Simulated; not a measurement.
# TmSb: relaxation of cell and atoms with BLYP+D4

Crystal: TmSb.

```
Tm Sb
1.0
     0.00000    3.05270    3.05270
     3.05270    0.00000    3.05270
     3.05270    3.05270    0.00000
Tm Sb
1 1
Direct
  0.50000 0.50000 0.50000
  0.00000 0.00000 0.00000
```

* Program: an electronic-structure code
* Task: relaxation of cell and atoms
* Functional: BLYP
* Dispersion: D4
* Potentials or basis: built-in PAW
* Cutoff: 420 eV (not typed: the program's choice for these potentials)
* k mesh: 8 × 8 × 8
* Occupations: fermi-dirac, width 0.05 eV
* Spin: collinear spin, ferromagnetic start
* Starting moments: [2.0, 0.0] μB

```
Relaxed volume                         : 29.94 Å³/atom
Relaxed cell                           : a = 4.392 Å, b = 4.392 Å, c = 4.392 Å, α = 60.00°, β = 60.00°, γ = 60.00°
Space group after relaxing (to 0.05 Å) : Fm-3m (No. 225)
Energy gained by relaxing              : 12.1 meV/atom
Ionic steps                            : 5
Pressure after relaxing                : 0.0 GPa
Band gap on the k mesh                 : none (metal or under the smearing width)
Net moment                             : 1.49 μB per cell
Absolute moment                        : 1.49 μB per cell
Site moments                           : Tm +1.45; Sb +0.02 μB
```

Step by step:
```csv
step,energy change (eV),largest force (eV/Å),volume (Å³)
1,0.0000,0.0000,56.90
2,-0.0179,0.0000,61.37
3,-0.0234,0.0000,60.00
4,-0.0235,0.0000,59.89
5,-0.0242,0.0000,59.89
```

Final structure:
```
Tm Sb
1.0
     0.00000    3.10532    3.10532
     3.10532    0.00000    3.10532
     3.10532    3.10532    0.00000
Tm Sb
1 1
Direct
  0.50000 0.50000 0.50000
  0.00000 0.00000 0.00000
```

Levels at points of the mesh, in eV from the Fermi level:
Spin up:
```
             k point  band 17  band 18  band 19  band 20  band 21  band 22  band 23  band 24
  (0.00, 0.00, 0.00)    -1.34     1.42     1.42     1.42     2.42     2.42     2.42     3.20
 (0.00, 0.00, -0.50)    -1.35    -1.34    -0.93    -0.93     4.39     4.41     4.48     4.48
(0.00, -0.50, -0.50)    -1.36    -1.36     0.02     0.02     0.81     2.95     4.15     5.26
```
Spin down:
| k point | band 15 | band 16 | band 17 | band 18 | band 19 | band 20 | band 21 | band 22 | band 23 | band 24 |
| --- | --- | --- | --- | --- | --- | --- | --- | --- | --- | --- |
| (0.00, 0.00, 0.00) | -0.40 | -0.40 | 0.17 | 1.58 | 1.58 | 1.58 | 2.54 | 2.54 | 2.54 | 3.24 |
| (0.00, 0.00, -0.50) | -0.74 | -0.70 | -0.17 | -0.15 | -0.15 | 0.21 | 4.48 | 4.55 | 4.65 | 4.65 |
| (0.00, -0.50, -0.50) | -0.35 | -0.35 | -0.17 | 0.22 | 0.29 | 0.29 | 0.90 | 3.03 | 4.20 | 5.47 |

Run time: 16 s on 2 threads of AMD EPYC 7R43 64-Core Processor (Zen 3), on a shared host, peak memory 0.46 GiB.

Caveat: the magnetic or orbital state may not be the lowest; the plane-wave basis is chosen anew once the cell has moved, so the energies of steps on either side of that aren't comparable; spin-orbit coupling is left out, which moves the levels of the heavy elements; without U or exact exchange the f levels are misplaced, which can close gaps and shift moments and volumes; pairwise dispersion overbinds metals, which lowers pressure and volume; the PAW data sets come from PBE, with cores solved anew for the run's functional, which leaves a small shift of forces and pressure. The state reached can hang on the start; a lower one may exist.
